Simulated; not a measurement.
Quadrupolar parameters in LiNbO3 at a changed volume

The cell is a COD entry, relaxed with PBE at fixed cell and then changed (volume scaled by 1.02, ions relaxed).

Space group R3c:H (No. 161); a = 5.1843, c = 13.9571 Å, γ = 120.00°.

```csv
site,Wyckoff,site symmetry,x,y,z
Li,6a,3.,0.0000,0.0000,0.7232
Nb,6a,3.,0.0000,0.0000,0.0042
O,18b,1,0.6757,0.7133,0.6078
```

One atom of each set is listed; the run and its k-mesh use a cell of 10 atoms with edges of 5.53, 5.53, 5.53 Å.

Level of theory: DFT, PBE, plane waves and PAW, scalar-relativistic, 420 eV cutoff, Γ-centred 7×7×7 k-points, Fermi–Dirac smearing 0.02 eV.

Conventions: |V_zz| ≥ |V_yy| ≥ |V_xx|, η = (V_xx − V_yy)/V_zz, C_Q = eQV_zz/h.

⁶Li: I = 1, Q = -0.8080 mb; Nb-93: I = 9/2, Q = -320.0 mb; ¹⁷O: I = 5/2, Q = -25.58 mb. Q values from Pyykkö, Mol. Phys. 116, 1328 (2018).

**Question.** Which values are expected at the nuclei?

**Answer.** 

| site | atoms | first shell | V_zz (10²¹ V/m²) | η | C_Q (MHz) |
| --- | --- | --- | --- | --- | --- |
| Li | 2 | 6 O at 2.07–2.27 Å | 0.059 | 0.00 | -0.001 |
| Nb | 2 | 6 O at 1.89–2.15 Å | 3.19 | 0.00 | -24.7 |
| O | 6 | 2 Nb at 1.89–2.15 Å, 2 Li at 2.07–2.27 Å; also 1 Li at 3.32 Å | 1.99 | 0.97 | -1.23 |

An axis of threefold or higher order runs through Li and Nb, so V_zz lies along it and η is zero.

Without spin–orbit coupling (the program notes it for Nb) the gradients can shift by some per cent, and by up to a factor of two, as the program warns. With these PAW files V_zz is typically within 2 to 3 % of all-electron values, but misses above 10 % occur on Li. Where η is near 1 the sign of V_zz means little.

Cost: the run behind this (10 atoms in its input) took 27 s (wall time) on 4 threads of Intel Xeon Platinum 8259CL (Skylake/Cascade Lake), with a peak memory of 0.65 GiB. Launch command: `dft run input.yaml --threads 4 --pin off --max-ram 8192MiB --backend cpu --events-out ev --progress --plain --runs-dir out`. The host was shared with other jobs. The program was a development build.
